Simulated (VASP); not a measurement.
# AgI: spontaneous polarisation by Berry phases

AgI, P6_3mc (no. 186), 4 atoms in the cell. R2SCAN, Berry-phase polarisation along a path; PAW potentials I, Ag (PBE set).

Geometry: relaxed with this functional.

## Input

INCAR:
```
SYSTEM = AgI
PREC = Accurate
ENCUT = 400
EDIFF = 1E-7
ISMEAR = 0
SIGMA = 0.02
LREAL = .False.
LASPH = .True.
ALGO = Normal
NELM = 120
LWAVE = .False.
LCHARG = .False.
METAGGA = R2SCAN
LMIXTAU = .True.
LCALCPOL = .True.
DIPOL = 0.127 0.213 0.319
KPAR = 1
```

KPOINTS:
```
Automatic mesh
0
Gamma
  8 8 4
  0 0 0
```

POSCAR.step1:
```
AgI
 1.0000000000000000
     4.6459430116308322    0.0000000000000000    0.0000000000000000
    -2.3229715058154161    4.0235046726375892    0.0000000000000000
     0.0000000000000000    0.0000000000000000    7.5914293591224968
 I   Ag
   2   2
Direct
  0.3333333332999970  0.6666666667000030  0.5650000000000013
  0.6666666667000029  0.3333333332999969  0.0650000000000013
  0.3333333332999970  0.6666666667000030  0.0650000000000013
  0.6666666667000029  0.3333333332999969  0.5650000000000013
```

POSCAR.step2:
```
AgI
 1.0000000000000000
     4.6459430116308322    0.0000000000000000    0.0000000000000000
    -2.3229715058154161    4.0235046726375892    0.0000000000000000
     0.0000000000000000    0.0000000000000000    7.5914293591224968
 I   Ag
   2   2
Direct
  0.3333333332999970  0.6666666667000030  0.5571886482952298
  0.6666666667000029  0.3333333332999969  0.0571886482952299
  0.3333333332999970  0.6666666667000030  0.0728113517047727
  0.6666666667000029  0.3333333332999969  0.5728113517047727
```

POSCAR.step3:
```
AgI
 1.0000000000000000
     4.6459430116308322    0.0000000000000000    0.0000000000000000
    -2.3229715058154161    4.0235046726375892    0.0000000000000000
     0.0000000000000000    0.0000000000000000    7.5914293591224968
 I   Ag
   2   2
Direct
  0.3333333332999970  0.6666666667000030  0.5493772965904584
  0.6666666667000029  0.3333333332999969  0.0493772965904584
  0.3333333332999970  0.6666666667000030  0.0806227034095442
  0.6666666667000029  0.3333333332999969  0.5806227034095441
```

POSCAR.step4:
```
AgI
 1.0000000000000000
     4.6459430116308322    0.0000000000000000    0.0000000000000000
    -2.3229715058154161    4.0235046726375892    0.0000000000000000
     0.0000000000000000    0.0000000000000000    7.5914293591224968
 I   Ag
   2   2
Direct
  0.3333333332999970  0.6666666667000030  0.5415659448856869
  0.6666666667000029  0.3333333332999969  0.0415659448856870
  0.3333333332999970  0.6666666667000030  0.0884340551143156
  0.6666666667000029  0.3333333332999969  0.5884340551143157
```

POSCAR.step5:
```
AgI
 1.0000000000000000
     4.6459430116308322    0.0000000000000000    0.0000000000000000
    -2.3229715058154161    4.0235046726375892    0.0000000000000000
     0.0000000000000000    0.0000000000000000    7.5914293591224968
 I   Ag
   2   2
Direct
  0.3333333332999970  0.6666666667000030  0.5337545931809154
  0.6666666667000029  0.3333333332999969  0.0337545931809155
  0.3333333332999970  0.6666666667000030  0.0962454068190871
  0.6666666667000029  0.3333333332999969  0.5962454068190871
```

POSCAR.step6:
```
AgI
 1.0000000000000000
     4.6459430116308322    0.0000000000000000    0.0000000000000000
    -2.3229715058154161    4.0235046726375892    0.0000000000000000
     0.0000000000000000    0.0000000000000000    7.5914293591224968
 I   Ag
   2   2
Direct
  0.3333333332999970  0.6666666667000030  0.5259432414761440
  0.6666666667000029  0.3333333332999969  0.0259432414761441
  0.3333333332999970  0.6666666667000030  0.1040567585238585
  0.6666666667000029  0.3333333332999969  0.6040567585238585
```

POSCAR.step7:
```
AgI
 1.0000000000000000
     4.6459430116308322    0.0000000000000000    0.0000000000000000
    -2.3229715058154161    4.0235046726375892    0.0000000000000000
     0.0000000000000000    0.0000000000000000    7.5914293591224968
 I   Ag
   2   2
Direct
  0.3333333332999970  0.6666666667000030  0.5181318897713725
  0.6666666667000029  0.3333333332999969  0.0181318897713726
  0.3333333332999970  0.6666666667000030  0.1118681102286300
  0.6666666667000029  0.3333333332999969  0.6118681102286301
```

POSCAR.step8:
```
AgI
 1.0000000000000000
     4.6459430116308322    0.0000000000000000    0.0000000000000000
    -2.3229715058154161    4.0235046726375892    0.0000000000000000
     0.0000000000000000    0.0000000000000000    7.5914293591224968
 I   Ag
   2   2
Direct
  0.3333333332999970  0.6666666667000030  0.5103205380666010
  0.6666666667000029  0.3333333332999969  0.0103205380666012
  0.3333333332999970  0.6666666667000030  0.1196794619334015
  0.6666666667000029  0.3333333332999969  0.6196794619334015
```

POSCAR.step9:
```
AgI
 1.0000000000000000
     4.6459430116308322    0.0000000000000000    0.0000000000000000
    -2.3229715058154161    4.0235046726375892    0.0000000000000000
     0.0000000000000000    0.0000000000000000    7.5914293591224968
 I   Ag
   2   2
Direct
  0.3333333332999970  0.6666666667000030  0.5025091863618296
  0.6666666667000029  0.3333333332999969  0.0025091863618297
  0.3333333332999970  0.6666666667000030  0.1274908136381729
  0.6666666667000029  0.3333333332999969  0.6274908136381729
```

Commands (each step's output is kept before the next begins):
```
cat potpaw_PBE.64/I/POTCAR potpaw_PBE.64/Ag/POTCAR > POTCAR
cp POSCAR.step1 POSCAR
mpirun -np 4 vasp_std > vasp.out
rm WAVECAR CHG
cp POSCAR.step2 POSCAR
mpirun -np 4 vasp_std > vasp.out
rm WAVECAR CHG
cp POSCAR.step3 POSCAR
mpirun -np 4 vasp_std > vasp.out
rm WAVECAR CHG
cp POSCAR.step4 POSCAR
mpirun -np 4 vasp_std > vasp.out
rm WAVECAR CHG
cp POSCAR.step5 POSCAR
mpirun -np 4 vasp_std > vasp.out
rm WAVECAR CHG
cp POSCAR.step6 POSCAR
mpirun -np 4 vasp_std > vasp.out
rm WAVECAR CHG
cp POSCAR.step7 POSCAR
mpirun -np 4 vasp_std > vasp.out
rm WAVECAR CHG
cp POSCAR.step8 POSCAR
mpirun -np 4 vasp_std > vasp.out
rm WAVECAR CHG
cp POSCAR.step9 POSCAR
mpirun -np 4 vasp_std > vasp.out
```

## Result

- Polarisation against the centrosymmetric parent (C/m²): 0.213
- Energy over the polar cell at the parent (eV/atom): 0.0899

Along the path from the centrosymmetric parent:

| fraction | polarisation (C/m²) | energy (meV/atom) | gap (eV) |
|---|---|---|---|
| 0.000 | 0.000 0.000 0.000 | 0.0 | 1.80 |
| 0.125 | 0.000 0.000 0.021 | -2.8 | 1.80 |
| 0.250 | 0.000 0.000 0.043 | -10.8 | 1.80 |
| 0.375 | 0.000 0.000 0.067 | -23.2 | 1.80 |
| 0.500 | 0.000 0.000 0.092 | -38.5 | 1.80 |
| 0.625 | 0.000 0.000 0.119 | -55.2 | 1.80 |
| 0.750 | 0.000 0.000 0.149 | -71.3 | 1.80 |
| 0.875 | 0.000 0.000 0.180 | -84.3 | 1.81 |
| 1.000 | 0.000 0.000 0.213 | -89.9 | 1.83 |

Limits: the cell was relaxed beforehand at a higher cutoff and on a dense mesh; whether these settings would do for relaxing it wasn't tried.

VASP 6.6.1 took 991 s on 4 cores (Intel Xeon Platinum 8375C @ 2.90GHz (Ice Lake)), a shared host.
